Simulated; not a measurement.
Input and command of a calculation (plane waves; scalar-relativistic PAW potentials unless the input names others):

```yaml
crystal:
  lattice:
    - [3.37034897, 0.0, 0.0]
    - [0.0, 3.37034897, 0.0]
    - [0.0, 0.0, 3.37034897]
  atoms:
    - { symbol: Sc, position: [0.5171302816, 0.5171302816, 0.5171302816] }
    - { symbol: Al, position: [0.0, 0.0, 0.0] }
basis:
  ecutwfc: 420
kpoints:
  mp_grid: { grid: [14, 14, 14] }
hamiltonian:
  xc: pbesol
scf:
  occupations: { method: methfessel_paxton, width: 1.0 }
  max_iter: 75
output:
  forces: true
  eigenvalues: true
  stress: true
```

```bash
dft run input.yaml --threads 1 --pin off --max-ram 2560MiB --backend cpu --events-out ev --progress --plain --runs-dir out
```

Abridged log:
```
band count auto-derived: 13 (N_el = 14.0; filled up to band 7; 11 by the electrons, moments and atoms)
Pseudopotentials: kind: paw
Pseudopotential: Sc, paw, valence charge 11, recommended cutoff 420 eV (normal)
Pseudopotential: Al, paw, valence charge 3, recommended cutoff 420 eV (normal)
Functional definition: PBEsol
Crystal: 2 atoms, lattice volume = 38.285 Å³
Basis set: ecut = 420 eV, 739 PW (Γ), exchange–correlation on 48×48×48 points (8 copies of the dense FFT grid, shifted against one another)
Bands: 13, of which v1, the nominal top of the filled ones, is band 7 counted from 1 (6 counted from 0)
Symmetry: 6 space group operations
Space group: R3m (ITA 160), of the structure as read, at distance tolerance 3.4e-5 Å
k-points: 288 of 2744 (time reversal used)
Initial density: superposition of atomic densities (neutral atoms: chi_scale 0, normalization atom), corrected by the library's trained network
Initial wavefunctions: pseudopotential atomic-orbital guess
Functional: x = pbesol(κ = 0.804, μ = 0.12345679), c = pbesol(β = 0.046)
SCF iter   1: F=—  HF=-2636.761943 eV  |F-HF|=—  |Δ(HF+E_count)|=         —  Δρ=3.22e-3  dr2=4.05e-3  ethr=1.77e-3  ⟨swp⟩=4.9  Hψ=19028  notcnv=0
SCF iter   2: F=—  HF=-2636.760610 eV  |F-HF|=—  |Δ(HF+E_count)|=   1.33e-3  S|Δr|=    0.00e0  Δρ=1.93e-3  dr2=2.11e-3  ethr=2.89e-5  ⟨swp⟩=1.0  Hψ=6048  notcnv=0
SCF iter   3: F=—  HF=-2636.759910 eV  |F-HF|=—  |Δ(HF+E_count)|=   7.00e-4  S|Δr|=    0.00e0  Δρ=1.49e-4  dr2=7.15e-6  ethr=1.50e-5  ⟨swp⟩=2.1  Hψ=4538  notcnv=0
SCF iter   4: F=—  HF=-2636.759969 eV  |F-HF|=—  |Δ(HF+E_count)|=   5.88e-5  S|Δr|=    0.00e0  Δρ=5.29e-5  dr2=1.27e-6  ethr=5.11e-8  ⟨swp⟩=2.5  Hψ=6164  notcnv=0
SCF iter   5: F=—  HF=-2636.759968 eV  |F-HF|=—  |Δ(HF+E_count)|=   2.17e-7  S|Δr|=    0.00e0  Δρ=1.99e-5  dr2=1.76e-7  ethr=9.08e-9  ⟨swp⟩=2.4  Hψ=5745  notcnv=0
SCF iter   6: F=-2636.759968 eV  HF=-2636.759968 eV  |F-HF|=3.59e-9  |Δ(HF+E_count)|=   4.38e-8  S|Δr|=    0.00e0  Δρ=3.70e-6  dr2=6.76e-9  ethr=7.14e-10  ⟨swp⟩=4.0  Hψ=10375  notcnv=0
SCF 1 converged in 6 iterations: F = -2636.759968 eV  dr2 = 6.76e-9
SCF converged after 6 iterations
Stability not checked: this state was not tested for a lower state beside it, because cold or Methfessel-Paxton smearing, or corrected tetrahedra, fill the levels in a way that the test cannot read (fill_not_monotonic; see scf.lower_state_search)
Free energy (F): -2636.759968 eV
Harris-Foulkes:  -2636.759968 eV  (|F-HF|=3.59e-9)
Internal energy: -2636.884059 eV  (E = F + TS)
E sigma→0 (E₀):  -2636.790991 eV
Entropy (-TS):   0.124090 eV (62.045 meV/atom)
Fermi energy:    9.505171 eV
--- Forces (eV/Å), atoms counted from 1 ---
  atom   1  Sc    -0.28338601    -0.28338601    -0.28338601
  atom   2  Al     0.28338177     0.28338177     0.28338177
--- Stress (GPa, compression-positive) ---
       -1.594473       0.179715       0.179715
        0.179715      -1.594473       0.179715
        0.179715       0.179715      -1.594473
  P = ⅓ Tr σ = -1.5945 GPa (-15.945 kbar)
```

**Question.** What should be changed?

**Answer.** The fault is a smearing of electronvolts (scf.occupations: {"method": "gaussian", "width": 0.15} → {"method": "methfessel_paxton", "width": 1.0}, the first being the value of the sound run). Setting it back cures it. The run converged all the same, with an energy at zero smearing 15.06 meV/atom above the reference's, pressure -1.59 GPa, largest force 0.491 eV/Å, no gap on the mesh, so convergence alone doesn't show that an input is right. A reference run from the same start on usual settings converged with pressure -1.51 GPa, largest force 0.491 eV/Å, no gap on the mesh.

It took 18 s on 1 thread of Intel(R) Xeon(R) Processor @ 2.50GHz (Skylake/Cascade Lake) (shared host), peak memory 0.47 GiB.